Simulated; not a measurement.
## Strain response of Zr₂Au

These are results of DFT PBEsol, scalar-relativistic, plane waves, PAW, not measurements. (420 eV cutoff, 12×12×4 k-mesh, Gaussian smearing of 0.10 eV, no spin polarisation)

Reference structure (relaxed):

```yaml
crystal:
  lattice:
    - [3.26563, 0.00000, 0.00000]
    - [0.00000, 3.26563, 0.00000]
    - [0.00000, 0.00000, 11.53201]
  atoms:
    - { symbol: Zr, position: [0.00000, 0.00000, 0.34019] }
    - { symbol: Zr, position: [0.50000, 0.50000, 0.15981] }
    - { symbol: Zr, position: [0.50000, 0.50000, 0.84019] }
    - { symbol: Zr, position: [0.00000, 0.00000, 0.65981] }
    - { symbol: Au, position: [0.00000, 0.00000, 0.00000] }
    - { symbol: Au, position: [0.50000, 0.50000, 0.50000] }
```

Deformation: uniaxial strain along a, with the lengths of b and c and the atoms relaxed and the angles held, all within the symmetry that the strain leaves. Energies are extrapolated to zero smearing. Stress is positive in compression, on the Cartesian axes of the cell above.

Spin–orbit coupling is left out, which can shift energies with elements as heavy as these.

| strain (%) | ΔE (meV/atom) | a (Å) | b (Å) | c (Å) | σxx (GPa) | σyy (GPa) | σzz (GPa) |
| --- | --- | --- | --- | --- | --- | --- | --- |
| -4.5 | 12.1 | 3.119 | 3.230 | 12.045 | 4.14 | 0.00 | 0.01 |
| -3.0 | 5.5 | 3.168 | 3.249 | 11.851 | 2.73 | 0.00 | 0.01 |
| -1.5 | 1.4 | 3.217 | 3.260 | 11.682 | 1.35 | 0.00 | 0.00 |
| +0.0 | 0.0 | 3.266 | 3.266 | 11.532 | -0.02 | -0.02 | 0.01 |
| +1.5 | 1.3 | 3.315 | 3.265 | 11.404 | -1.38 | 0.01 | -0.01 |
| +3.0 | 5.0 | 3.364 | 3.266 | 11.272 | -2.64 | 0.00 | 0.00 |

Wall time of the runs with 6 atoms in the input, where recorded: PBEsol single point, 26 s on one thread of AMD EPYC 7R43 (Zen 3); PBEsol cell relaxation (5 runs), 3.6 to 5 min each on one thread of Arm Neoverse V2. Launch command: `dft run input.yaml --threads 1 --pin off --max-ram 2560MiB --backend cpu --events-out ev --progress --plain --runs-dir out`. This isn't a like-for-like benchmark. The hosts were shared with other jobs. The program was a development build.
